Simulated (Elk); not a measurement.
**Band structure of LaTe**

```
La Te
1.0
     3.93609    0.00000    0.00000
     0.00000    3.93609    0.00000
     0.00000    0.00000    3.93609
La Te
1 1
Direct
  0.00000 0.00000 0.00000
  0.50000 0.50000 0.50000
```

Atoms are numbered in the order listed.

Structure from Materials Project entry mp-1009008 (possibly hypothetical), not relaxed further.

No spin–orbit coupling, which matters for the heavy atoms here.

Theory: DFT, PBE, all-electron APW+lo, Dirac cores, scalar-relativistic bands in Elk 11.2.3 with local patches.

The runs use a Γ-centred 8×8×8 k mesh, Fermi–Dirac smearing of 0.0544 eV, R·Kmax = 8 on the mean sphere radius, lmax = 10, no spin polarisation; local orbitals for empty d or f shells were added to the species files; no run of a second program bears this one out, and levels, gaps and moments can depend on Elk's basis and start.

Points in fractions of the reciprocal vectors of this cell: Γ (0, 0, 0), X (0, 0.5, 0), M (0.5, 0.5, 0), R (0.5, 0.5, 0.5). The path runs Γ–X–M–Γ–R–X–R–M. Energies are in eV from the Fermi level; (×n) counts levels within 4 meV of each other, which need not be degenerate by symmetry.

(1) Is there a gap?

(2) List the levels between -20 and 7.5 eV at the symmetry points.

## Answers

(1) none: with an odd electron count and no spin polarisation the bands can't all be full, a metal in this set-up (in compounds, spin order or a distortion in a larger cell can open a gap).

(2) 
Γ: -16.71 (×3), -12.18, -1.46 (×3), -1.19 (×2), 1.44 (×3), 1.60, 1.99 (×3), 2.36, 3.20 (×3)
X: -17.40, -16.63 (×2), -11.05, -5.34, -2.21 (×2), -0.34, 0.96, 1.34, 1.44 (×2), 1.51, 1.74 (×2), 3.59, 4.02, 4.93 (×2), 4.98, 5.02
M: -17.18 (×2), -16.59, -11.30, -3.57 (×2), -1.10, -0.76, 1.34 (×2), 1.39 (×2), 1.50, 1.66 (×2), 1.73, 1.76, 2.17, 5.09, 6.28
R: -17.07 (×3), -10.62, -4.86 (×3), 1.46 (×3), 1.70 (×4), 4.16 (×3), 5.28 (×2), 5.97 (×3)

The Elk run behind this (2 atoms in its input) needed 71 s of wall time on one thread of Arm Neoverse V1. Command: `OMP_NUM_THREADS=1 elk`. The host was shared, so the time is rough.
